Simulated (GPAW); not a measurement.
Crystal: TlI.

```
Tl I
1.0
     4.19800    0.00000    0.00000
     0.00000    4.19800    0.00000
     0.00000    0.00000    4.19800
Tl I
1 1
Direct
  0.00000 0.00000 0.00000
  0.50000 0.50000 0.50000
```

```yaml
Program: GPAW 26.7.0
Task: single point
Functional: PBEsol
Potentials_or_basis: PAW data sets generated in the run's folder for this functional
Cutoff: 600 eV
Basis: pw
k_mesh: 6 × 6 × 6
Occupations: fermi-dirac, width 0.05 eV
Spin: no spin polarisation
```

On this cell: pressure -0.9 GPa; largest force zero by symmetry; band gap on the k mesh 1.49 eV, indirect (least direct gap 1.82 eV).

The same run follows on a disturbed copy (atoms moved at random, drawn with an rms of 0.05 Å):

```
CELL_PARAMETERS angstrom
4.19800 0.00000 0.00000
0.00000 4.19800 0.00000
0.00000 0.00000 4.19800
ATOMIC_POSITIONS crystal
Tl 0.99900 0.99330 0.00599
I 0.49893 0.50474 0.49473
```

Question: What changes?

Answer: The energy moves by +0.1 meV/atom; pressure -0.9 GPa; largest force 0.005 eV/Å; band gap on the k mesh 1.49 eV, indirect (least direct gap 1.83 eV).

Forces in eV/Å, atoms in the order of the input:
```
Tl   0.000  0.004 -0.004
I    0.000 -0.004  0.004
```

Caveats: spin-orbit coupling is left out, which as a rule narrows the gap of such compounds by several tenths of an eV.

A k mesh can miss the band edges.

Of two timed runs behind this (PBEsol single point; inputs of 2 atoms), the shorter took 38 s of wall time and the longer 2.5 min, on one thread of Intel Xeon at 2.5 GHz (Skylake/Cascade Lake). The hosts were shared with other jobs.
